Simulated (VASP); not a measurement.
MgSe:

```
Mg Se
1.0
     0.00000    2.96893    2.96893
     2.96893    0.00000    2.96893
     2.96893    2.96893    0.00000
Mg Se
1 1
Direct
  0.00000 0.00000 0.00000
  0.25000 0.25000 0.25000
```

The cell comes from a database or a generator and needn't be the stable form of this composition.

| Property | Result |
| --- | --- |
| Program | VASP 6.6.1 |
| Task | relaxation of cell and atoms |
| Functional | LDA |
| Potentials or basis | VASP PAW LDA potentials, release 64 (Mg, Se) |
| Cutoff | 600 eV |
| k mesh | 8 × 8 × 8 |
| Occupations | gaussian, width 0.02 eV |
| Spin | no spin polarisation |

At the start: pressure -1.7 GPa; volume 26.17 Å³/atom.

Q: Where does the relaxation end?

A: Over 3 steps the energy falls by 5.3 meV/atom and the volume is 25.23 Å³/atom (-3.6 %); space group F-43m (No. 216, to 0.05 Å).

The path:
```
step  energy change (eV)  largest force (eV/Å)  pressure (GPa)  volume (Å³)
   1              0.0000                0.0000           -1.74        52.34
   2             -0.0103                0.0000            0.26        50.21
   3             -0.0105                0.0000            0.00        50.46
```

Final structure:
```cif
data_structure
_symmetry_space_group_name_H-M 'P 1'
_symmetry_Int_Tables_number 1
_cell_length_a 4.1478
_cell_length_b 4.1478
_cell_length_c 4.1478
_cell_angle_alpha 60.000
_cell_angle_beta 60.000
_cell_angle_gamma 60.000
_cell_volume 50.46
loop_
_atom_site_label
_atom_site_type_symbol
_atom_site_fract_x
_atom_site_fract_y
_atom_site_fract_z
_atom_site_occupancy
Mg1 Mg 0.00000 0.00000 0.00000 1
Se1 Se 0.25000 0.25000 0.25000 1
```

Time and hardware: the LDA cell relaxation behind this (2 atoms in its input) needed 22 s (wall time) on one MPI rank of Intel Xeon Platinum 8559C (Emerald Rapids). The command was `mpirun -np 1 vasp_std > vasp.out`. The host was shared, so the time is rough.
